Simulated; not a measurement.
Crystal: EuMn2P2.

```
Eu Mn P
1.0
     4.14300    0.00000    0.00000
    -2.07150    3.58794    0.00000
     0.00000    0.00000    7.03400
Eu Mn P
1 2 2
Direct
  0.00000 0.00000 0.00000
  0.66667 0.33333 0.38000
  0.33333 0.66667 0.62000
  0.66667 0.33333 0.74000
  0.33333 0.66667 0.26000
```

```yaml
Program: an electronic-structure code
Task: relaxation of cell and atoms
Functional: revPBE
Potentials_or_basis: built-in PAW
Cutoff: "420 eV (not typed: the program's choice for these potentials)"
k_mesh: 8 × 8 × 4
Occupations: fermi-dirac, width 0.05 eV
Spin: collinear spin, ferromagnetic start
Starting_moments: "[7.0, 4.0, 4.0, 0.0, 0.0] μB"
```

At the start: volume 20.91 Å³/atom.

Q: Where does the relaxation end?

A: It ends after 7 steps and the volume is 17.61 Å³/atom (-15.8 %); space group P-3m1 (No. 164, to 0.05 Å); moment 11.06 μB per cell.

Step by step:
| step | energy change (eV) | largest force (eV/Å) | volume (Å³) |
| --- | --- | --- | --- |
| 1 | 0.0000 | 0.7523 | 104.56 |
| 2 | -0.3526 | 1.0204 | 97.33 |
| 3 | -0.5964 | 0.6960 | 93.06 |
| 4 | -0.7139 | 0.1050 | 89.14 |
| 5 | -0.7199 | 0.0118 | 87.96 |
| 6 | -0.7199 | 0.0072 | 88.04 |
| 7 | -0.7150 | 0.0071 | 88.04 |

Final structure:
```
CELL_PARAMETERS angstrom
3.84247 0.00000 0.00000
-1.92123 3.32768 0.00000
0.00000 0.00000 6.88550
ATOMIC_POSITIONS crystal
Eu 0.00000 0.00000 0.00000
Mn 0.66667 0.33333 0.38515
Mn 0.33333 0.66667 0.61485
P 0.66667 0.33333 0.71769
P 0.33333 0.66667 0.28231
```

Caveat: the volume moved by over 15 %; the plane-wave basis is chosen anew once the cell has moved, so the energies of steps on either side of that aren't comparable; without U or exact exchange the f levels are misplaced, which can shift volumes; only a ferromagnetic start was run, and an antiferromagnetic order may lie lower in energy; the PAW data sets come from PBE, with cores solved anew for the run's functional, which leaves a small shift of forces and pressure.

Time and hardware: the revPBE cell relaxation behind this (5 atoms in its input) took 74 s (wall time) on 2 threads of Intel Xeon 6975P-C (Granite Rapids), with a peak memory of 0.74 GiB. The command was `dft run input.yaml --threads 2 --pin off --max-ram 5632MiB --backend cpu --events-out ev --progress --plain --runs-dir out`. The host was shared, and the program was a development build.
